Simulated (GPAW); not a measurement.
A run of GPAW 26.7.0:

The input run.py:

```python
from ase import Atoms
from ase.filters import FrechetCellFilter
from ase.io import write
from ase.optimize import BFGS
from ase.units import GPa
from gpaw import GPAW, PW, setup_paths

setup_paths.insert(0, '.')

atoms = Atoms(['Nb', 'Ti', 'Ti', 'Ti'],
              cell=[[4.133433, 0.0, 0.0],
                    [0.0, 4.133433, 0.0],
                    [0.0, 0.0, 4.133433]],
              scaled_positions=[[0.0, 0.0, 0.0],
                                [0.5, 0.5, 0.0],
                                [0.5, 0.0, 0.5],
                                [0.0, 0.5, 0.5]],
              pbc=True)

calc = GPAW(mode=PW(600),
            xc='PBEsol',
            kpts={'size': (6, 6, 6), 'gamma': True},
            occupations={'name': 'fermi-dirac', 'width': 0.05},
            nbands=45,
            convergence={'density': 1e-05, 'forces': 0.0001},
            maxiter=150,
            txt='gpaw.txt')
atoms.calc = calc
opt = BFGS(FrechetCellFilter(atoms, scalar_pressure=2 * GPa), trajectory='relax.traj', logfile='-')
done = opt.run(fmax=0.02, steps=60)
calc.write('gs.gpw')
write('result.traj', atoms)
print('Converged:', done)
print('Cell:', atoms.cell.cellpar().round(4))
print('Volume:', round(atoms.get_volume(), 4))
print(atoms.get_scaled_positions().round(5))
```

Potentials or basis: PAW data sets generated in the run's folder for this functional, pw.

The run is started by

```bash
$ gpaw-setup -f PBEsol Nb Ti
$ OMP_NUM_THREADS=1 python run.py
```

Hardware: 1 thread of Arm Neoverse V2, with other jobs on the host.

Estimate the wall time of this run.

Run time: 2.1 min on 1 thread of Arm Neoverse V2, on a shared host, peak memory 0.25 GiB. Counts: scf iterations 41, plane waves 2376, bands 45, k points 20, ion steps 4.
